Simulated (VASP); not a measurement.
## A VASP 6.6.1 single-point calculation on CaH$_{2}$O$_{2}$

INCAR

```
NSW = 0
ENCUT = 520
SIGMA = 0.02
PREC = Accurate
NELM = 86
ISIF = 2
NBANDS = 20
ISMEAR = -1
IBRION = -1
LREAL = .FALSE.
LWAVE = .FALSE.
EDIFF = 1E-7
LCHARG = .FALSE.
BMIX = 2
GGA = PE
LASPH = .TRUE.
```

KPOINTS

```
KPOINTS created by Atomic Simulation Environment
0
Gamma
12 12 6
0 0 0
```

POSCAR

```
Ca H  O
 1.0000000000000000
     3.4898897992988593    0.0000000000288676    0.0000000000000000
    -1.7449448996744295    3.0223332225865542    0.0000000000000000
     0.0000000000000000    0.0000000000000000    4.6590670268999999
 Ca  H   O
   1   2   2
Cartesian
  0.0000000000000000 -0.0000000000000000  0.0000000000000000
 -0.0000000000166666  2.0148888150673252  2.5368301671418978
  1.7449448996410963  1.0074444075480962  2.1222368597581016
 -0.0000000000166666  2.0148888150673252  3.4997922189901058
  1.7449448996410963  1.0074444075480962  1.1592748079098929
```

The recommended PBE PAW datasets give the neutral cell 24 valence electrons.

Command

```
mpirun -np 1 vasp_std
```

Task: How does this run end, and what does it give?

Result: It converged. Results: gap between bands v and c on the k mesh 4.67 eV; least direct gap on the k mesh 4.67 eV; pressure 7.8 GPa; largest force 0.49 eV/Å. Band v is the last that the valence electrons fill when counted band by band, and c is the next.

OSZICAR

```
N       E                     dE             d eps       ncg     rms          rms(c)
DAV:   1     0.190096462155E+03    0.19010E+03   -0.12839E+04  4000   0.118E+03
DAV:   2    -0.204168709313E+02   -0.21051E+03   -0.20368E+03  4816   0.314E+02
DAV:   3    -0.312788483574E+02   -0.10862E+02   -0.10812E+02  4800   0.751E+01
DAV:   4    -0.316718654703E+02   -0.39302E+00   -0.39250E+00  6360   0.111E+01
DAV:   5    -0.316755193371E+02   -0.36539E-02   -0.36534E-02  4816   0.113E+00    0.118E+01
DAV:   6    -0.282753088567E+02    0.34002E+01   -0.86602E+00  4304   0.187E+01    0.444E+00
DAV:   7    -0.279923866527E+02    0.28292E+00   -0.10462E+00  4788   0.646E+00    0.275E+00
DAV:   8    -0.279263415880E+02    0.66045E-01   -0.21742E-01  4960   0.406E+00    0.723E-01
DAV:   9    -0.279256581608E+02    0.68343E-03   -0.74095E-02  4888   0.190E+00    0.466E-01
DAV:  10    -0.279307430617E+02   -0.50849E-02   -0.16489E-02  4344   0.931E-01    0.130E-01
DAV:  11    -0.279308947265E+02   -0.15166E-03   -0.18264E-03  5088   0.425E-01    0.808E-02
DAV:  12    -0.279312928812E+02   -0.39815E-03   -0.86899E-04  5808   0.239E-01    0.392E-02
DAV:  13    -0.279313818627E+02   -0.88981E-04   -0.57887E-04  4756   0.165E-01    0.499E-02
DAV:  14    -0.279313480918E+02    0.33771E-04   -0.30790E-04  4344   0.110E-01    0.860E-03
DAV:  15    -0.279313522359E+02   -0.41441E-05   -0.18358E-05  4952   0.306E-02    0.494E-03
DAV:  16    -0.279313526888E+02   -0.45289E-06   -0.49310E-06  5668   0.145E-02    0.149E-03
DAV:  17    -0.279313525596E+02    0.12917E-06   -0.36313E-07  4740   0.439E-03    0.166E-03
DAV:  18    -0.279313521660E+02    0.39364E-06   -0.35262E-07  4920   0.335E-03    0.365E-04
DAV:  19    -0.279313521464E+02    0.19556E-07   -0.17068E-08  2164   0.101E-03
   1 F= -.27931352E+02 E0= -.27931352E+02  d E =-.261469E-11
```

On sound settings PBE gives a gap of 4.67 eV on its mesh and a pressure of 7.8 GPa for the intended cell.

Cost: the VASP run behind this (5 atoms in its input) took 1.7 min on one MPI rank of Intel Xeon Platinum 8488C. The host was shared with other jobs, which can slow a run.
